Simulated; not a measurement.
Ti₂O₃: stable or not

It was relaxed at this level from a cell as deposited in COD.

All numbers below come from an electronic-structure code, DFT PBE, scalar-relativistic, plane waves, PAW. Plane waves to 420 eV, a 12×12×12 mesh through Γ for the 10-atom cell and 0.10 eV Gaussian smearing; no spin polarisation.

```yaml
crystal:
  lattice:
    - [2.55017, 1.47234, 4.66956]
    - [-2.55017, 1.47234, 4.66956]
    - [0.00000, -2.94468, 4.66956]
  atoms:
    - { symbol: Ti, position: [0.84523, 0.84523, 0.84523] }
    - { symbol: Ti, position: [0.65477, 0.65477, 0.65477] }
    - { symbol: Ti, position: [0.15477, 0.15477, 0.15477] }
    - { symbol: Ti, position: [0.34523, 0.34523, 0.34523] }
    - { symbol: O, position: [0.06230, 0.43770, 0.75000] }
    - { symbol: O, position: [0.75000, 0.06230, 0.43770] }
    - { symbol: O, position: [0.43770, 0.75000, 0.06230] }
    - { symbol: O, position: [0.93770, 0.56230, 0.25000] }
    - { symbol: O, position: [0.25000, 0.93770, 0.56230] }
    - { symbol: O, position: [0.56230, 0.25000, 0.93770] }
```

Energies over the elements count from the elements' standard structures at the same level (O₂ as a molecule), with no fitted energy shifts.

Q: These tests were run: energy against the elements; random kick, then relaxation without symmetry; elastic tensor. What do they show?

A:

```csv
test,result
energy against the elements,−2.89 eV/atom
"random kick, then relaxation without symmetry",returns
elastic tensor,least eigenvalue 74 GPa
```

It fails none of these tests. Competing phases weren't compared here. Phonons away from Γ weren't computed.

No Hubbard U is applied to the open shell of Ti. The kick test ran on a coarse mesh. The run for the elastic tensor used a 12×12×12 k mesh and Fermi–Dirac smearing of 0.15 eV.

Wall times with 10 atoms in the input, where recorded: PBE single point, 21 s; PBE cell relaxation, 3.4 min; PBE elastic-constant run, 32 min. They ran on one thread of AMD EPYC 9R45 (Zen 5). Launch command: `dft run input.yaml --threads 1 --pin off --max-ram 2560MiB --backend cpu --events-out ev --progress --plain --runs-dir out`. Each time covers all that its run computed. The hosts were shared, and the program was a development build.
